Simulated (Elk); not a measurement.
VRu: Fourier components of the all-electron density

```
V Ru
1.0
     2.96000    0.00000    0.00000
     0.00000    2.96000    0.00000
     0.00000    0.00000    3.09000
V Ru
1 1
Direct
  0.50000 0.50000 0.50000
  0.00000 0.00000 0.00000
```

Atom numbers follow the list: V1, Ru2.

The cell comes from COD entry 1527436, which wasn't checked; take it as a given geometry.

Runs of this kind can end on a higher state of the open shell or of the magnetic order, so this needn't be the ground state of the method.

Level of theory: DFT, PBE, all-electron APW+lo, Dirac cores, scalar-relativistic bands in Elk 11.2.3 with local patches.

Numerical set-up: a Γ-centred 11×11×11 k mesh, Fermi–Dirac smearing of 0.0544 eV, R·Kmax = 8 on the mean sphere radius, lmax = 10, spin-polarised from start moments V1 up, ending with a cell moment of 0.39 μB; no run of a second program bears this one out, and levels, gaps and moments can depend on Elk's basis and start.

|F| is in electrons for the cell listed above (2 atoms), for atoms at rest (no thermal factor, no anomalous dispersion); h k l refer to that cell's reciprocal vectors, one member of each set of equal d and |F|. The magnetic column is the Fourier component of the spin density alone, without orbital moment.

```
  h k l  count   d (Å)  sin θ/λ (1/Å)  F modulus (e)  magnetic F modulus (μB)
  0 0 1      2  3.0900          0.162          18.88                    0.286
  0 1 0      4  2.9600          0.169          18.70                    0.265
 1 0 -1      8  2.1375          0.234          48.71                    0.173
 1 -1 0      4  2.0930          0.239              ?                        ?
 1 1 -1      8  1.7329          0.289          16.08                    0.131
  0 0 2      2  1.5450          0.324          41.97                    0.085
  0 2 0      4  1.4800          0.338          41.04                    0.084
 1 0 -2      8  1.3696          0.365          14.79                    0.073
 2 0 -1      8  1.3348          0.375          14.64                    0.067
 1 -2 0      8  1.3238          0.378          14.61                    0.062
  1 1 2      8  1.2430          0.402              ?                        ?
 1 -2 1     16  1.2168          0.411          36.81                    0.054
 2 0 -2      8  1.0688          0.468          33.96                    0.040
 2 -2 0      4  1.0465          0.478          33.46                    0.028
  0 0 3      2  1.0300          0.485          13.20                    0.002
 1 2 -2     16  1.0052          0.497          13.15                    0.038
2 -2 -1      8  0.9912          0.504          13.08                    0.032
  3 0 0      4  0.9867          0.507          12.94                    0.001
  1 0 3      8  0.9728          0.514          31.81                    0.019
  3 0 1      8  0.9399          0.532          31.10                    0.019
  3 1 0      8  0.9360          0.534          31.01                    0.015
 1 -1 3      8  0.9242          0.541          12.64                    0.011
 1 -3 1     16  0.8958          0.558              ?                        ?
2 -2 -2      8  0.8665          0.577          29.66                    0.013
  0 2 3      8  0.8454          0.591          12.13                    0.012
 0 3 -2      8  0.8316          0.601          12.02                    0.011
  3 2 0      8  0.8210          0.609          11.96                    0.005
 1 -2 3     16  0.8129          0.615          28.40                    0.009
 1 3 -2     16  0.8006          0.625          28.11                    0.008
 3 2 -1     16  0.7934          0.630          27.93                    0.003
```

Question: Fill in the row 1 1 2.

Answer: |F| = 37.31 e, magnetic 0.058 μB.

Question: Fill in the row 1 -1 0.

Answer: |F| = 48.28 e, magnetic 0.165 μB.

Question: Fill in the row 1 -3 1.

Answer: |F| = 12.45 e, magnetic 0.008 μB.

Question: What is F(000)?

Answer: The number of electrons in the cell, 67.

Time and hardware: the Elk run behind this (2 atoms in its input) took 6.8 min of wall time on one thread (processor not recorded).
